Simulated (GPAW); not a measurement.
Runs of GPAW 26.7.0 on CrB2. Symmetry: P6/mmm, No. 191, hexagonal system. Conventional cell: a = 2.970 Å, b = 2.970 Å, c = 3.070 Å, α = 90.00°, β = 90.00°, γ = 120.00°. Around Cr (site symmetry 6/mmm) lie 12 B at 2.30 Å. Around B (site symmetry -6m2) lie 3 B at 1.71 Å. 

```csv
level,U,pressure (GPa),moment (μB)
PBEsol+U,Cr d U = 1 eV,-0.8,1.99
PBEsol+U,Cr d U = 2 eV,4.4,(b)
PBEsol,-,-10.1,1.14
PBEsol+U,Cr d U = 4 eV,(c),(a)
PBEsol+U,Cr d U = 8 eV,37.7,3.23
```

Alike in all rows: task band structure; potentials or basis PAW data sets generated in the run's folder for this functional, pw; spin collinear, ferromagnetic start; cell as given; k mesh 8 × 8 × 6; cutoff (eV) 800; smearing fermi-dirac 0.05 eV.

**Question.** Fill in the values left out.

**Answer.** (a) 2.69; (b) 2.22; (c) 17.5.

Caveats: a cell with one magnetic atom can't hold antiferromagnetic order, which such compounds often take; the U is typed as a test and isn't derived for this compound (some runs); the pressure on the cell as given is tens of GPa (some runs).

Wall times with 3 atoms in the input: PBEsol+U band structure (4 runs), 56 to 59 s each; PBEsol band structure, 64 s. They ran on one thread of Arm Neoverse V2. Each time covers all that its run computed. The hosts were shared with other jobs.
